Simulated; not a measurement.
TiSe: frozen-core PAW against all-electron methods

```xyz
4
Lattice="3.5590 0.0000 0.0000 -1.7795 3.0822 0.0000 0.0000 0.0000 6.2200" Properties=species:S:1:pos:R:3 pbc="T T T"
Ti    0.0000    0.0000    0.0000
Ti    0.0000    0.0000    3.1100
Se    0.0000    2.0548    1.5550
Se    1.7795    1.0274    4.6650
```

Atoms are numbered in the order listed.

The cell comes from COD entry 9008919, which wasn't checked; take it as a given geometry.

Methods: DFT, PBE, PAW with the program's default frozen-core files, scalar-relativistic; DFT, PBE, all-electron LAPW, scalar-relativistic.

For PAW: a Γ-centred 11×11×6 k mesh, Fermi–Dirac smearing of 0.05 eV, cutoff 420 eV, no spin polarisation. LAPW targets a basis error of 0.5 meV/atom. The runs share mesh, smearing and spin set-up. Plane-wave (PAW) pressures include the program's estimate of the Pulay term.

Stress and pressure are positive in compression.

Levels count from the Fermi level.

PAW results:

| quantity | PAW |
| --- | --- |
| pressure (GPa) | 4.58 |
| stress xx (GPa) | 1.39 |
| stress zz (GPa) | 10.96 |
| highest filled level at L (eV) | -1.041 |
| lowest empty level at L (eV) | 1.220 |
| highest filled level at Γ (eV) | -0.420 |
| lowest empty level at Γ (eV) | 1.175 |
| highest filled level at A (eV) | -3.410 |
| lowest empty level at A (eV) | 0.098 |

Q: What does all-electron LAPW give for the same quantities?

A: 
| quantity | LAPW |
| --- | --- |
| pressure (GPa) | 4.56 |
| stress xx (GPa) | 1.38 |
| stress zz (GPa) | 10.94 |
| highest filled level at L (eV) | -1.042 |
| lowest empty level at L (eV) | 1.220 |
| highest filled level at Γ (eV) | -0.420 |
| lowest empty level at Γ (eV) | 1.175 |
| highest filled level at A (eV) | -3.410 |
| lowest empty level at A (eV) | 0.097 |

Timing: of two timed runs behind this (inputs of 4 atoms), the shorter took 36 s of wall time and the longer 86 s, on one thread of Arm Neoverse V2. Launch command: `dft run input.yaml --threads 1 --pin off --max-ram 4096MiB --backend cpu --events-out ev --progress --plain --runs-dir out`. The hosts were shared, so the times are rough. The program was a development build.
